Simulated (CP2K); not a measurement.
The system is GaAs.

```
As Ga
1.0
     3.99777    0.00000    0.00000
     1.99888    3.46217    0.00000
     1.99888    1.15406    3.26417
As Ga
1 1
Direct
  0.75000 0.75000 0.75000
  0.00000 0.00000 0.00000
```

Base run:

```yaml
Program: CP2K 2026.2
Functional: PBE
Potentials_or_basis: POTENTIAL_UZH As GTH-PBE0-q5, Ga GTH-PBE0-q13; DZVP-MOLOPT-SR-GTH basis
Density_cutoff: 6123 eV
k_mesh: 8 × 8 × 8
Occupations: fermi-dirac, width 0.05 eV
Spin: no spin polarisation
```

Its results: band gap on the k mesh 0.63 eV, direct; pressure 4.8 GPa.

Question: After a change of settings the same cell gave: band gap on the k mesh 0.66 eV, direct; pressure 3.0 GPa. Which change was it?
A. potentials or basis from POTENTIAL_UZH As GTH-PBE0-q5, Ga GTH-PBE0-q13; DZVP-MOLOPT-SR-GTH basis to POTENTIAL_UZH As GTH-SCAN-q5, Ga GTH-SCAN-q13; DZVP-MOLOPT-SR-GTH basis; potentials from As GTH-PBE0-q5 of POTENTIAL_UZH, Ga GTH-PBE0-q13 of POTENTIAL_UZH to As GTH-SCAN-q5 of POTENTIAL_UZH, Ga GTH-SCAN-q13 of POTENTIAL_UZH
B. potentials or basis from POTENTIAL_UZH As GTH-PBE0-q5, Ga GTH-PBE0-q13; DZVP-MOLOPT-SR-GTH basis to GTH_POTENTIALS As GTH-PBE-q5, Ga GTH-PBE-q13; DZVP-MOLOPT-SR-GTH basis; potentials from As GTH-PBE0-q5 of POTENTIAL_UZH, Ga GTH-PBE0-q13 of POTENTIAL_UZH to As GTH-PBE-q5 of GTH_POTENTIALS, Ga GTH-PBE-q13 of GTH_POTENTIALS
C. potentials or basis from POTENTIAL_UZH As GTH-PBE0-q5, Ga GTH-PBE0-q13; DZVP-MOLOPT-SR-GTH basis to GTH_POTENTIALS As GTH-PADE-q5, Ga GTH-PADE-q13; DZVP-MOLOPT-SR-GTH basis; potentials from As GTH-PBE0-q5 of POTENTIAL_UZH, Ga GTH-PBE0-q13 of POTENTIAL_UZH to As GTH-PADE-q5 of GTH_POTENTIALS, Ga GTH-PADE-q13 of GTH_POTENTIALS
D. potentials or basis from POTENTIAL_UZH As GTH-PBE0-q5, Ga GTH-PBE0-q13; DZVP-MOLOPT-SR-GTH basis to GTH_POTENTIALS As GTH-BLYP-q5, Ga GTH-BLYP-q13; DZVP-MOLOPT-SR-GTH basis; potentials from As GTH-PBE0-q5 of POTENTIAL_UZH, Ga GTH-PBE0-q13 of POTENTIAL_UZH to As GTH-BLYP-q5 of GTH_POTENTIALS, Ga GTH-BLYP-q13 of GTH_POTENTIALS

Answer: A.

Caveats: the basis of atomic orbitals isn't converged, which shifts pressures, moduli and gaps; the run breaks the cell's symmetry a little; the potentials were made for another functional, which shifts forces and pressure (some runs).

Timing: 5 timed runs behind this (PBE band structure; inputs of 2 atoms) needed 24 to 25 s of wall time each (median 24 s), on one thread of Arm Neoverse V2. Launch command: `OMP_NUM_THREADS=1 cp2k.psmp -i gaas_bands.inp -o gaas_bands.out`. The hosts were shared with other jobs, which can slow a run.
